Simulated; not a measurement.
# SiO2 (P2_1): a series of runs

One crystal, SiO2, is run at these levels: PBE, RPBE+D3(BJ); tasks: relaxation of cell and atoms.

Program: an electronic-structure code. These are calculated values, not measurements. Logs are shortened: lines on timing, memory, paths and dates and some standing lists are left out, and cuts for length are marked.

## (1) Starting point

Symmetry: P2_1, No. 4, monoclinic system. The conventional cell has a = 5.187 Å, b = 8.465 Å, c = 5.227 Å, α = 90.00°, β = 119.22°, γ = 90.00°. Around Si (site symmetry 1) lie 4 O at 1.61 to 1.62 Å. Around Si (site symmetry 1) lie 4 O at 1.61 to 1.62 Å. Around O (site symmetry 1) lie 2 Si at 1.61 Å. Around O (site symmetry 1) lie 2 Si at 1.62 Å. Around O (site symmetry 1) lie 2 Si at 1.62 Å. Around O (site symmetry 1) lie 2 Si at 1.62 Å.

The cell comes from a database or a generator and needn't be the stable form of this composition.

## (2) Relaxation of cell and atoms, PBE

Contents of input.yaml:

```yaml
crystal:
  lattice:
    - [5.186797, 0.0, 0.0]
    - [0.0, 8.464716, 0.0]
    - [-2.551056, 0.0, 4.561638]
  atoms:
    - { symbol: Si, position: [0.710899, 0.56358, 0.314319] }
    - { symbol: Si, position: [0.289101, 0.06358, 0.685681] }
    - { symbol: Si, position: [0.377582, 0.43879, 0.647607] }
    - { symbol: Si, position: [0.622418, 0.93879, 0.352393] }
    - { symbol: O, position: [0.666483, 0.751141, 0.334017] }
    - { symbol: O, position: [0.436291, 0.965108, 0.523759] }
    - { symbol: O, position: [0.559183, 0.512241, 0.973595] }
    - { symbol: O, position: [0.333517, 0.251141, 0.665983] }
    - { symbol: O, position: [0.563709, 0.465108, 0.476241] }
    - { symbol: O, position: [0.440817, 0.012241, 0.026405] }
    - { symbol: O, position: [0.061371, 0.526641, 0.470936] }
    - { symbol: O, position: [0.938629, 0.026641, 0.529064] }
hamiltonian:
  xc: pbe
  pseudopotentials: { kind: paw }
kpoints:
  mp_grid: { grid: [6, 3, 6] }
scf:
  occupations: { method: fermi_dirac, width: 0.05 }
output:
  forces: true
  stress: true
  eigenvalues: true
  write_density: true
  write_potential: true
  elf: true
  volumetric_format: npy
relax:
  f_tol: 0.01
  max_steps: 40
  cell: { stress_tol: 0.05 }
```

Potentials or basis: built-in PAW.

On the command line:

```sh
$ dft run input.yaml --threads 4 --pin off --max-ram 11264MiB --backend cpu --events-out ev --progress --plain --runs-dir out
```

The program printed:

```text
Warning: RAYON_NUM_THREADS=4 ignored (pool sized by the plan → 4); use --threads N
Engine: dft, x86_64-unknown-linux-gnu
Pseudopotentials: kind: paw
Pseudopotential: Si, paw, valence charge 4, recommended cutoff 420 eV (normal), Si.paw
Pseudopotential: O, paw, valence charge 6, recommended cutoff 420 eV (normal), O.paw
Functional definition: PBE
  parameter kappa = 0.804
  parameter beta = 0.06672455060314922
  exchange = pbe_x(kappa = kappa, mu = beta*pi^2/3)
  correlation = pbe_c(beta = beta)
Crystal: 12 atoms, lattice volume = 200.278 Å³
Basis set: ecut = 420 eV, 3945 PW (Γ), exchange–correlation on 72×120×72 points (8 copies of the dense FFT grid, shifted against one another)
Bands: 44, of which v1, the nominal top of the filled ones, is band 32 counted from 1 (31 counted from 0)
Symmetry: 2 space group operations
Space group: P21 (ITA 4), of the structure as read, at distance tolerance 5.9e-5 Å
k-points: 40 of 108 (time reversal used)
Non-local potential: Si, projectors of the file, l = 0: 2, l = 1: 2, l = 2: 2
Non-local potential: O, projectors of the file, l = 0: 2, l = 1: 2, l = 2: 1
PAW form: soft (Blöchl's): semilocal exchange-correlation on the pseudo side does not see the compensation charge
PAW one-centre angular grid: Si, 110 points (default); XC on 64 Gauss nodes
PAW one-centre angular grid: O, 110 points (default); XC on 64 Gauss nodes
Initial density: superposition of atomic densities (neutral atoms: chi_scale 0, normalization atom), corrected by the library's trained network
Initial wavefunctions: pseudopotential atomic-orbital guess
Functional: x = pbe(κ = 0.804, μ = 0.2195149727645171), c = pbe(β = 0.06672455060314922)
SCF iter   1: F=—  HF=-7096.290759 eV  |F-HF|=—  |Δ(HF+E_count)|=         —  Δρ=1.47e-3  dr2=3.02e-3  ethr=1.77e-3  ⟨swp⟩=7.0  Hψ=9476  notcnv=0  defer=32
preconditioner: auto → Resta (q_TF=auto, 2.256 Å⁻¹)  ε∞=2.6  [insulator: Δε(μ)=5.373 eV  Ē_g=16.352 eV  σ=0.050 eV  W_gap=1.00  n_scr=36 (ndim 8)  ℏωp=21.0 eV  f_vac=0.307  D(μ)=0.00/eV (n_scr^D=0)  ε∞_Penn≈2.6]
SCF iter   2: F=—  HF=-7096.292496 eV  |F-HF|=—  |Δ(HF+E_count)|=   1.74e-3  Δρ=4.85e-4  dr2=1.95e-4  ethr=4.71e-6  ⟨swp⟩=2.0  Hψ=3239  notcnv=0  defer=154
SCF iter   3: F=—  HF=-7096.292939 eV  |F-HF|=—  |Δ(HF+E_count)|=   4.43e-4  Δρ=2.32e-4  dr2=5.66e-5  ethr=3.04e-7  ⟨swp⟩=2.0  Hψ=2426  notcnv=0  defer=154
SCF iter   4: F=—  HF=-7096.293400 eV  |F-HF|=—  |Δ(HF+E_count)|=   4.61e-4  Δρ=8.39e-5  dr2=7.93e-6  ethr=8.85e-8  ⟨swp⟩=2.8  Hψ=3075  notcnv=0  defer=154
SCF iter   5: F=—  HF=-7096.293422 eV  |F-HF|=—  |Δ(HF+E_count)|=   2.21e-5  Δρ=2.11e-5  dr2=6.70e-7  ethr=1.24e-8  ⟨swp⟩=2.0  Hψ=2430  notcnv=0  defer=154
SCF iter   6: F=—  HF=-7096.293423 eV  |F-HF|=—  |Δ(HF+E_count)|=   4.98e-7  Δρ=9.66e-6  dr2=1.46e-7  ethr=1.56e-10  ⟨swp⟩=18.4  Hψ=15159  notcnv=0
SCF iter   7: F=-7096.293423 eV  HF=-7096.293423 eV  |F-HF|=1.17e-9  |Δ(HF+E_count)|=   3.69e-8  Δρ=1.20e-6  dr2=2.09e-9  ethr=1.56e-10  ⟨swp⟩=10.1  Hψ=12307  notcnv=0
SCF 1 converged in 7 iterations: F = -7096.293423 eV  dr2 = 2.09e-9
relax step   1: F+E_penalty+E_count = -7096.29342262 eV  Δ(F+E_penalty+E_count) = +0.000e0 eV  max|allowed force component| = 3.759e-2 eV/Å  Δτ_max = 0.0000 Å  P = +0.104 GPa  Ω = 200.278 Å³  (7 SCF iters, dr2 threshold 1.00e-7 eV, accepted)
Crystal: 12 atoms, lattice volume = 200.157 Å³
Basis set: ecut = 420 eV, 3937 PW (Γ), exchange–correlation on 72×120×72 points (8 copies of the dense FFT grid, shifted against one another)
Initial density: handed on by an earlier stage of this run
Initial wavefunctions: those handed on with the density
iter 1 solved again at ethr=1.54e-6 eV; its pass at ethr=3.10e-3 eV (dr2=9.86e-4 eV) is discarded
SCF iter   1: F=—  HF=-7096.294666 eV  |F-HF|=—  |Δ(HF+E_count)|=         —  Δρ=9.26e-4  dr2=9.91e-4  ethr=1.54e-6  ⟨swp⟩=3.0  Hψ=8300  notcnv=0
preconditioner: auto → Resta (q_TF=auto, 2.256 Å⁻¹)  ε∞=2.6  [insulator: Δε(μ)=5.397 eV  Ē_g=16.368 eV  σ=0.050 eV  W_gap=1.00  n_scr=36 (ndim 8)  ℏωp=21.0 eV  f_vac=0.306  D(μ)=0.00/eV (n_scr^D=0)  ε∞_Penn≈2.6]
SCF iter   2: F=—  HF=-7096.294502 eV  |F-HF|=—  |Δ(HF+E_count)|=   1.64e-4  Δρ=4.96e-4  dr2=2.65e-4  ethr=1.54e-6  ⟨swp⟩=1.3  Hψ=2018  notcnv=0
[... 204 lines left out ...]
SCF iter   4: F=—  HF=-7096.376041 eV  |F-HF|=—  |Δ(HF+E_count)|=   1.42e-4  Δρ=4.64e-5  dr2=2.59e-6  ethr=2.27e-8  ⟨swp⟩=2.0  Hψ=2990  notcnv=0
SCF iter   5: F=—  HF=-7096.375940 eV  |F-HF|=—  |Δ(HF+E_count)|=   1.01e-4  Δρ=1.14e-5  dr2=1.77e-7  ethr=4.04e-9  ⟨swp⟩=2.0  Hψ=2678  notcnv=0
SCF iter   6: F=—  HF=-7096.375940 eV  |F-HF|=—  |Δ(HF+E_count)|=   1.33e-7  Δρ=6.52e-6  dr2=5.97e-8  ethr=2.76e-10  ⟨swp⟩=2.0  Hψ=2909  notcnv=0
SCF iter   7: F=—  HF=-7096.375940 eV  |F-HF|=—  |Δ(HF+E_count)|=   6.38e-9  Δρ=7.71e-7  dr2=9.58e-10  ethr=9.32e-11  ⟨swp⟩=2.0  Hψ=2727  notcnv=0
SCF iter   8: F=-7096.375940 eV  HF=-7096.375940 eV  |F-HF|=1.73e-11  |Δ(HF+E_count)|=  9.66e-10  Δρ=1.83e-7  dr2=7.62e-11  ethr=1.00e-12  ⟨swp⟩=9.0  Hψ=9551  notcnv=0
SCF 18 converged in 8 iterations: F = -7096.375940 eV  dr2 = 7.62e-11
relax step  18: F+E_penalty+E_count = -7096.37594039 eV  Δ(F+E_penalty+E_count) = -8.783e-4 eV  max|allowed force component| = 4.687e-3 eV/Å  Δτ_max = 0.0121 Å  P = -0.012 GPa  Ω = 188.751 Å³  energy of the carried Pulay correction = +5.752e-3 eV  (8 SCF iters, accepted)
iter 1 solved again at ethr=1.14e-7 eV; its pass at ethr=3.10e-3 eV (dr2=7.29e-5 eV) is discarded
SCF iter   1: F=—  HF=-7096.370542 eV  |F-HF|=—  |Δ(HF+E_count)|=         —  Δρ=7.38e-5  dr2=1.47e-6  ethr=1.14e-7  ⟨swp⟩=3.9  Hψ=14695  notcnv=0
preconditioner: auto → Resta (q_TF=auto, 2.278 Å⁻¹)  ε∞=2.7  [insulator: Δε(μ)=5.511 eV  Ē_g=16.420 eV  σ=0.050 eV  W_gap=1.00  n_scr=36 (ndim 8)  ℏωp=21.6 eV  f_vac=0.272  D(μ)=0.00/eV (n_scr^D=0)  ε∞_Penn≈2.7]
SCF iter   2: F=—  HF=-7096.370585 eV  |F-HF|=—  |Δ(HF+E_count)|=   4.30e-5  Δρ=3.48e-5  dr2=3.75e-7  ethr=2.30e-9  ⟨swp⟩=2.0  Hψ=3040  notcnv=0
SCF iter   3: F=—  HF=-7096.370585 eV  |F-HF|=—  |Δ(HF+E_count)|=   5.68e-7  Δρ=1.20e-5  dr2=3.59e-8  ethr=5.85e-10  ⟨swp⟩=2.5  Hψ=2975  notcnv=0
SCF iter   4: F=—  HF=-7096.370585 eV  |F-HF|=—  |Δ(HF+E_count)|=   7.16e-8  Δρ=8.22e-7  dr2=6.85e-10  ethr=5.61e-11  ⟨swp⟩=2.0  Hψ=3040  notcnv=0
SCF iter   5: F=-7096.370585 eV  HF=-7096.370585 eV  |F-HF|=4.09e-11  |Δ(HF+E_count)|=  4.27e-11  Δρ=3.43e-7  dr2=9.14e-11  ethr=1.00e-12  ⟨swp⟩=9.5  Hψ=9754  notcnv=0
SCF 19 converged in 5 iterations: F = -7096.370585 eV  dr2 = 9.14e-11
relax step  19: F+E_penalty+E_count = -7096.37058520 eV  Δ(F+E_penalty+E_count) = +5.355e-3 eV  max|allowed force component| = 4.757e-3 eV/Å  Δτ_max = 0.0000 Å  P = -0.045 GPa  Ω = 188.751 Å³  stress off target by 4.95e-2 GPa  SCF on the basis re-selected at this cell (its energy is not comparable with the rows above)  (5 SCF iters)
basis re-selected at this cell: Δ(F+E_penalty+E_count) = +5.355e-3 eV, ΔP = -0.032 GPa vs the last step (what re-selecting the basis moved, of the pressure what is left beyond the Pulay correction that the steps carried, after the strain that the cell walked since its last selection, with what the two solves' SCF thresholds leave and, on support functions, any second-order correction that the steps lacked; it is no measure of the basis error at this ecutwfc). This SCF's stress stands 4.95e-2 GPa from its target on what of the cell is left free (relax.cell.stress_tol is 5.00e-2 GPa) and its largest allowed force component is 4.76e-3 eV/Å (relax.f_tol is 1.00e-2 eV/Å): within both
SCF converged after 5 iterations
Free energy (F): -7096.370585 eV
Harris-Foulkes:  -7096.370585 eV  (|F-HF|=4.09e-11)
Internal energy: -7096.370585 eV  (E = F + TS)
E sigma→0 (E₀):  -7096.370585 eV
Fermi energy:    3.465827 eV
--- Per-component energies (eV) ---
  E_band       = -398.211138
  E_kinetic    = 1605.802213
  E_local      = -4831.578002  (includes V_loc(G=0)·N_el)
  E_nonlocal   = 479.289252
  E_hartree    = 1800.219066
  E_xc         = -815.231376
  E_vxc        = -945.991102  (∫ρ·V_xc dr)
  E_paw        = -3324.797851  (= ΣΔE_a)
  E_vpaw       = -306.192404  (= ΣTr[D̂ρ^β])
  E_aug_tail   = 0.020841  (compensation charges beyond the density's cutoff)
  E_ewald      = -2010.094728
  E_smearing   = -0.000000  (= −TS)
  E_closure    = 0.000000  (closes the sum)
  Σ components = -7096.370585   (vs F -7096.370585, Δ=0.00e0)
--- Forces (eV/Å), atoms counted from 1 ---
  atom   1  Si     0.00051037    -0.00013509     0.00475741
  atom   2  Si    -0.00051037    -0.00013509    -0.00475741
  atom   3  Si     0.00077455     0.00037949    -0.00040876
  atom   4  Si    -0.00077455     0.00037949     0.00040876
  atom   5  O      0.00050065    -0.00040364    -0.00042007
  atom   6  O      0.00209027    -0.00354417    -0.00027927
  atom   7  O     -0.00138768     0.00220942     0.00137345
  atom   8  O     -0.00050065    -0.00040364     0.00042007
  atom   9  O     -0.00209027    -0.00354417     0.00027927
  atom  10  O      0.00138768     0.00220942    -0.00137345
  atom  11  O     -0.00132806     0.00149861    -0.00380679
  atom  12  O      0.00132806     0.00149861     0.00380679
  max |Σ_I F_I| component: 9.21e-6 eV/Å
--- Stress (GPa, compression-positive) ---
       -0.047497       0.000000      -0.002159
        0.000000      -0.039365       0.000000
       -0.002158       0.000000      -0.047265
  P = ⅓ Tr σ = -0.0447 GPa (-0.447 kbar)
--- Band table (eV; the first three rows and the last of 40) ---
  k-point 0: bands = ["-18.6229", "-18.2130", "-17.2676", "-16.6366", "-16.6271", "-16.6192", "-16.5957", "-16.5935", "-8.9286", "-7.7187", "-5.8522", "-5.0632", "-4.9997", "-4.8717", "-4.8264", "-4.6308", "-2.2660", "-1.9725", "-1.7092", "-1.6791", "-1.4943", "-1.2193", "-1.1652", "-1.1238", "-1.1227", "-1.0909", "-0.5227", "-0.0913", "0.0782", "0.2223", "0.5284", "0.6272", "6.1666", "8.3309", "9.1366", "9.5810", "9.6377", "10.0108", "10.2636", "10.9133", "11.0955", "11.1185", "12.0702", "12.2409"]
  k-point 1: bands = ["-18.5515", "-18.1345", "-17.3507", "-16.7192", "-16.6440", "-16.6314", "-16.6259", "-16.6085", "-8.7361", "-7.5211", "-6.0604", "-5.0088", "-4.9816", "-4.9135", "-4.7455", "-4.5636", "-2.2906", "-1.9694", "-1.7705", "-1.6690", "-1.5282", "-1.3896", "-1.3370", "-1.1642", "-1.0437", "-0.9134", "-0.5690", "-0.3115", "0.0235", "0.1845", "0.4264", "0.6371", "6.5286", "8.6265", "9.2099", "9.6470", "9.7702", "9.9193", "10.5541", "10.7697", "10.9735", "11.3580", "11.7172", "12.0661"]
  k-point 2: bands = ["-18.3609", "-17.9222", "-17.5749", "-17.0221", "-16.6620", "-16.6400", "-16.6339", "-16.6243", "-8.2645", "-7.0344", "-6.5271", "-5.2905", "-4.8571", "-4.7549", "-4.5746", "-4.4790", "-2.3399", "-1.9119", "-1.9039", "-1.8579", "-1.7044", "-1.5014", "-1.4912", "-1.1918", "-0.9321", "-0.8067", "-0.6000", "-0.5427", "-0.1876", "0.0885", "0.1914", "0.6502", "7.4228", "9.2365", "9.3977", "9.6922", "9.7687", "10.0400", "10.5450", "10.7336", "10.8124", "11.4176", "11.6520", "12.1069"]
  k-point 39: bands = ["-18.1475", "-17.9856", "-17.5146", "-17.3184", "-16.6495", "-16.6476", "-16.6226", "-16.6202", "-7.7878", "-7.4000", "-6.2579", "-5.8335", "-4.7209", "-4.6668", "-4.4626", "-4.4520", "-2.3056", "-2.2534", "-2.0447", "-1.9755", "-1.5858", "-1.5853", "-1.3031", "-1.2585", "-0.9337", "-0.7766", "-0.3649", "-0.3107", "-0.0650", "0.0132", "0.1486", "0.3686", "8.5677", "8.8402", "9.3375", "9.3979", "10.1470", "10.3425", "10.6039", "10.6184", "10.8998", "10.9896", "11.5752", "11.6603"]
--- Relaxed structure (17 steps of the walk, 16 accepted, 2 SCFs on fresh bases) ---
  F+E_penalty+E_count = -7096.37058520 eV   max|allowed force component| = 4.757e-3 eV/Å   (the final SCF, on the basis selected at the relaxed cell)
  cell:  # Å, volume = 188.7509 Å³
    - [5.046987868538726, -5.3381628881060666e-18, -0.024040948393717534]
    - [-8.711741139967042e-18, 8.40592713842492, -4.633238995196194e-17]
    - [-2.5034360873795034, -2.2343035623419383e-17, 4.461013913092043]
  atoms:
    - { symbol: Si, position: [0.7353073906558338, 0.5639555435091569, 0.3294149045443677] }
    - { symbol: Si, position: [0.26469260934416605, 0.0639555435091571, 0.6705850954556323] }
    - { symbol: Si, position: [0.4061921804256684, 0.43854961460484077, 0.671299058429046] }
    - { symbol: Si, position: [0.5938078195743314, 0.9385496146048407, 0.3287009415709538] }
    - { symbol: O, position: [0.6568894507131612, 0.7512554148362204, 0.31356504518424094] }
    - { symbol: O, position: [0.4692180872240196, 0.9621804486362111, 0.56463867936616] }
    - { symbol: O, position: [0.6644155245989974, 0.5010083154665163, 1.0005435246393122] }
    - { symbol: O, position: [0.3431105492868388, 0.2512554148362204, 0.686434954815759] }
    - { symbol: O, position: [0.5307819127759803, 0.4621804486362107, 0.43536132063384] }
    - { symbol: O, position: [0.33558447540100245, 0.0010083154665161322, -0.0005435246393120455] }
    - { symbol: O, position: [0.09596302427457826, 0.5405516629470551, 0.5657069465564915] }
    - { symbol: O, position: [0.9040369757254216, 0.04055166294705483, 0.4342930534435085] }
```

Wall time 84 s (4 threads of Intel Xeon 6975P-C (Granite Rapids), shared host); peak memory 0.72 GiB.

What came out:

```
Free energy                            : -7096.3706 eV
Relaxed volume                         : 15.73 Å³/atom
Relaxed cell                           : a = 5.047 Å, b = 8.406 Å, c = 5.115 Å, α = 90.00°, β = 119.57°, γ = 90.00°
Space group after relaxing (to 0.05 Å) : C222_1 (No. 20)
Energy gained by relaxing              : 6.4 meV/atom
Ionic steps                            : 18
Pressure after relaxing                : 0.0 GPa
Largest force after relaxing           : 0.005 eV/Å
Band gap on the k mesh                 : 5.51 eV, indirect (least direct gap 5.54 eV)
```

Forces in eV/Å, atoms in the order of the input:
```
Si   0.001  0.000  0.005
Si  -0.001  0.000 -0.005
Si   0.001  0.000  0.000
Si  -0.001  0.000  0.000
O    0.001  0.000  0.000
O    0.002 -0.004  0.000
O   -0.001  0.002  0.001
O   -0.001  0.000  0.000
O   -0.002 -0.004  0.000
O    0.001  0.002 -0.001
O   -0.001  0.001 -0.004
O    0.001  0.001  0.004
```

The path:
```tsv
step	energy change (eV)	largest force (eV/Å)	volume (Å³)
1	0.0000	0.0388	200.28
2	-0.0013	0.0491	200.16
3	-0.0222	0.0561	197.80
4	-0.0305	0.1013	196.40
5	-0.0565	0.1070	191.28
6	-0.0856	0.0383	191.21
7	-0.0953	0.0128	190.27
8	-0.0945	0.0540	190.99
9	-0.0957	0.0648	190.64
10	-0.0961	0.0019	190.70
11	-0.0960	0.0141	190.75
12	-0.0962	0.0124	190.70
13	-0.0963	0.0049	190.68
14	-0.0754	0.0048	190.68
15	-0.0787	0.0434	189.74
16	-0.0816	0.0032	189.04
17	-0.0825	0.0047	188.75
18	-0.0772	0.0048	188.75
```

Final structure:
```cif
data_structure
_symmetry_space_group_name_H-M 'P 1'
_symmetry_Int_Tables_number 1
_cell_length_a 5.0470
_cell_length_b 8.4059
_cell_length_c 5.1155
_cell_angle_alpha 90.000
_cell_angle_beta 119.573
_cell_angle_gamma 90.000
_cell_volume 188.75
loop_
_atom_site_label
_atom_site_type_symbol
_atom_site_fract_x
_atom_site_fract_y
_atom_site_fract_z
_atom_site_occupancy
Si1 Si 0.73531 0.56396 0.32941 1
Si2 Si 0.26469 0.06396 0.67059 1
Si3 Si 0.40619 0.43855 0.67130 1
Si4 Si 0.59381 0.93855 0.32870 1
O1 O 0.65689 0.75126 0.31357 1
O2 O 0.46922 0.96218 0.56464 1
O3 O 0.66442 0.50101 0.00054 1
O4 O 0.34311 0.25126 0.68643 1
O5 O 0.53078 0.46218 0.43536 1
O6 O 0.33558 0.00101 0.99946 1
O7 O 0.09596 0.54055 0.56571 1
O8 O 0.90404 0.04055 0.43429 1
```

Caveat: odd divisions of the mesh miss points on the zone boundary, where band edges often lie, so the gap on the mesh can be too wide; the plane-wave basis is chosen anew once the cell has moved, so the energies of steps on either side of that aren't comparable; the pressure holds a Pulay correction of +0.5 GPa for the finite cutoff. A k mesh can miss the band edges.

## (3) Relaxation of cell and atoms, RPBE+D3(BJ)

input.yaml, as its differences from that of step 2:

```diff
@@ -19,4 +19,5 @@
 hamiltonian:
-  xc: pbe
+  xc: rpbe
   pseudopotentials: { kind: paw }
+  dispersion: d3bj
 kpoints:
```

Potentials or basis: built-in PAW.

On the command line:

```sh
$ dft run input.yaml --threads 4 --pin off --max-ram 11264MiB --backend cpu --events-out ev --progress --plain --runs-dir out
```

It took 99 s on 4 threads of Intel Xeon 6975P-C (Granite Rapids), shared host; peak memory 0.74 GiB.

The run converged. Its results:

| Item | Value |
| --- | --- |
| Free energy | -7127.6904 eV |
| Relaxed volume | 13.58 Å³/atom |
| Relaxed cell | a = 4.711 Å, b = 8.031 Å, c = 4.910 Å, α = 90.00°, β = 118.67°, γ = 90.00° |
| Space group after relaxing (to 0.05 Å) | C222_1 (No. 20) |
| Energy gained by relaxing | 47.2 meV/atom |
| Ionic steps | 20 |
| Pressure after relaxing | 0.0 GPa |
| Band gap on the k mesh | 5.91 eV, indirect (least direct gap 5.94 eV) |

Step by step:
| step | energy change (eV) | largest force (eV/Å) | volume (Å³) |
| --- | --- | --- | --- |
| 1 | 0.0000 | 0.1257 | 200.28 |
| 2 | -0.0194 | 0.1806 | 198.93 |
| 3 | -0.1341 | 0.3621 | 191.19 |
| 4 | -0.2526 | 0.3770 | 184.42 |
| 5 | -0.3384 | 0.0677 | 175.75 |
| 6 | -0.4143 | 0.1459 | 172.67 |
| 7 | -0.4281 | 0.1750 | 170.76 |
| 8 | -0.5107 | 0.2208 | 168.21 |
| 9 | -0.5652 | 0.0786 | 166.67 |
| 10 | -0.5811 | 0.2158 | 166.49 |
| 11 | -0.5919 | 0.0092 | 166.09 |
| 12 | -0.5933 | 0.0841 | 166.07 |
| 13 | -0.5947 | 0.0513 | 165.75 |
| 14 | -0.5945 | 0.0011 | 165.92 |
| 15 | -0.5618 | 0.0013 | 165.92 |
| 16 | -0.5735 | 0.0054 | 163.27 |
| 17 | -0.5734 | 0.0020 | 163.31 |
| 18 | -0.5662 | 0.0021 | 163.31 |
| 19 | -0.5675 | 0.0008 | 162.95 |
| 20 | -0.5664 | 0.0008 | 162.95 |

Final structure:
```xyz
12
Lattice="4.7105 0.0000 -0.0215 0.0000 8.0306 0.0000 -2.3357 0.0000 4.3184" Properties=species:S:1:pos:R:3 pbc="T T T"
Si    2.9270    4.5338    1.3771
Si   -0.5522    0.5185    2.9197
Si    0.5787    3.5169    2.9149
Si    1.7961    7.5322    1.3820
O     2.3608    6.0330    1.2105
O     0.6604    7.5241    2.5481
O     1.2706    4.0252    4.3021
O     0.0139    2.0177    3.0863
O     1.7143    3.5088    1.7488
O     1.1041    0.0099   -0.0053
O    -0.6373    4.5420    2.5544
O     3.0120    0.5267    1.7424
```

Levels at points of the mesh, in eV from the valence-band top:
```
             k point  band 28  band 29  band 30  band 31  band 32  band 33  band 34  band 35  band 36  band 37
  (0.00, 0.00, 0.00)    -1.13    -0.78    -0.54    -0.34    -0.03     5.91     8.17     9.01     9.22     9.25
 (0.00, 0.00, -0.50)    -0.95    -0.70    -0.70    -0.55     0.00     8.14     8.70     8.98     9.25     9.30
 (-0.50, 0.00, 0.00)    -0.96    -0.72    -0.63    -0.35    -0.28     8.36     8.71     9.52     9.74     9.87
(-0.50, 0.00, -0.50)    -0.96    -0.72    -0.63    -0.35    -0.28     8.36     8.71     9.52     9.74     9.87
```

Caveat: the volume moved by over 15 %; odd divisions of the mesh miss points on the zone boundary, where band edges often lie, so the gap on the mesh can be too wide; the plane-wave basis is chosen anew once the cell has moved, so the energies of steps on either side of that aren't comparable; the pressure holds a Pulay correction of +0.5 GPa for the finite cutoff; the PAW data sets come from PBE, with cores solved anew for the run's functional, which leaves a small shift of forces and pressure. A k mesh can miss the band edges.
